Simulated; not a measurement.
LiInW2O8 — ¹⁷O NMR of the central transition

Cell: a computed structure from the Materials Project (it need not be an observed phase), atoms as given.

Space group C2/c (No. 15); a = 9.7196, b = 11.8126, c = 5.0970 Å, β = 91.61°.

| site | Wyckoff | site symmetry | x | y | z |
| --- | --- | --- | --- | --- | --- |
| Li | 4e | 2 | 0.5000 | 0.3421 | 0.7500 |
| In | 4e | 2 | 0.5000 | 0.8329 | 0.7500 |
| W | 8f | 1 | 0.7560 | 0.0855 | 0.7530 |
| O9 | 8f | 1 | 0.6450 | 0.0540 | 0.0683 |
| O13 | 8f | 1 | 0.6250 | 0.1803 | 0.6061 |
| O17 | 8f | 1 | 0.1447 | 0.0504 | 0.0569 |
| O21 | 8f | 1 | 0.6219 | 0.6878 | 0.6059 |

One atom of each set is listed; the run and its k-mesh use a cell of 24 atoms with edges of 7.65, 7.65, 5.10 Å.

Computed with an electronic-structure code: DFT, r2SCAN, plane waves and PAW, scalar-relativistic, 500 eV cutoff, Γ-centred 3×3×4 k-points, Fermi–Dirac smearing 0.02 eV.

¹⁷O has I = 5/2 and Q = -25.58 mb (Pyykkö 2018); at 23.5 T its Larmor frequency is ν₀ = 135.7 MHz. Only the quadrupole interaction is simulated: positions count from each site's isotropic chemical shift, and J coupling is left out, as are shift anisotropy and dipolar coupling, which fast spinning averages.

(1) What does the ¹⁷O spectrum (fast magic-angle spinning) show for each site?

Results:

(1) 

```tsv
site	first shell	C_Q (MHz)	η	P_Q (MHz)	δ_QIS (ppm)	breadth (kHz)
O9	2 W at 2.00–2.17 Å, 1 In at 2.17 Å	3.43	0.86	3.82	-4.76	1.45
O13	1 W at 1.84 Å, 1 In at 2.16 Å, 1 Li at 2.39 Å	-2.24	0.37	2.29	-1.71	0.535
O17	2 W at 1.92–2.10 Å, 1 Li at 2.15 Å; also 1 Li at 3.22 Å	1.74	0.70	1.88	-1.16	0.360
O21	1 W at 1.83 Å, 1 Li at 2.17 Å, 1 In at 2.22 Å	-1.94	0.54	2.03	-1.34	0.423
```

δ_QIS = −(ν_Q²/30ν₀²)[I(I+1) − 3/4](1 + η²/3) × 10⁶ ppm with ν_Q = 3|C_Q|/[2I(2I−1)]; it falls as 1/B₀² in ppm, and the breadth as 1/B₀ in kHz.

At this cell the r2SCAN pressure is -12 GPa, so with r2SCAN the cell would shrink if it were relaxed. The entry's cell may itself be off. The largest force is 1.4 eV/Å, so the atoms aren't at the calculated equilibrium and relaxing them would move these values. Without spin–orbit coupling the gradients at and beside W can be off by some per cent, at some sites by more.

A run of the calculation behind this (24 atoms in its input) took 91 s of wall time on one thread of Arm Neoverse V2. Command: `dft run input.yaml --threads 1 --pin off --max-ram 2560MiB --backend cpu --events-out ev --progress --plain --runs-dir out`. The host was shared, and the program was a development build.
